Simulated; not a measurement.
Set up this calculation, as the native input.

```
Task                : band structure
Functional          : r2SCAN
Potentials or basis : all-electron LAPW, scalar-relativistic
Cutoff              : 252 eV (chosen from the basis error)
Basis error allowed : 0.001 eV/atom
k mesh              : 11 × 11 × 5
Occupations         : fermi-dirac, width 0.05 eV
Spin                : no spin polarisation
```

Ta:

```xyz
2
Lattice="2.9004 0.0000 0.0000 -1.4502 2.5118 0.0000 0.0000 0.0000 5.1663" Properties=species:S:1:pos:R:3 pbc="T T T"
Ta    0.0000    1.6745    1.2916
Ta    1.4502    0.8373    3.8747
```

This isn't the form of Ta at room conditions, which is bcc.

These files were run (other wordings do the same):

input.yaml

```yaml
crystal:
  lattice:
    - [2.9003720726, 0.0, 0.0]
    - [-1.4501860363, 2.5117958953, 0.0]
    - [0.0, 0.0, 5.166274]
  atoms:
    - { symbol: Ta, position: [0.3333333333, 0.6666666667, 0.25] }
    - { symbol: Ta, position: [0.6666666667, 0.3333333333, 0.75] }
kpoints:
  mp_grid: { grid: [11, 11, 5] }
  band_path:
    path:
      - [0.0, 0.0, 0.0]
      - [0.5, 0.0, 0.0]
      - [0.3333333333, 0.3333333333, 0.0]
      - [0.0, 0.0, 0.0]
      - [0.0, 0.0, 0.5]
      - [0.5, 0.0, 0.5]
      - [0.3333333333, 0.3333333333, 0.5]
      - [0.0, 0.0, 0.5]
    npoints: 6
scf:
  occupations: { method: fermi_dirac, width: 0.05 }
hamiltonian:
  xc: r2scan
  pseudopotentials: { kind: all_electron, lapw: { basis_error: 0.001 } }
output:
  forces: true
  stress: true
  eigenvalues: true
```

Potentials or basis: all-electron LAPW, scalar-relativistic.

Launch:

```sh
$ dft run input.yaml --threads 1 --pin off --max-ram 3072MiB --backend cpu --events-out ev --progress --plain --runs-dir out
```

Results of the run:

```json
{
  "Pressure": "-3.6 GPa",
  "Band gap along the path": "none (metal or under the smearing width)"
}
```

Caveat: spin-orbit coupling is left out, which moves the levels of the heavy elements.

Wall time 28 s on 1 thread of Arm Neoverse V1, with other jobs on the host, peak memory 0.45 GiB.
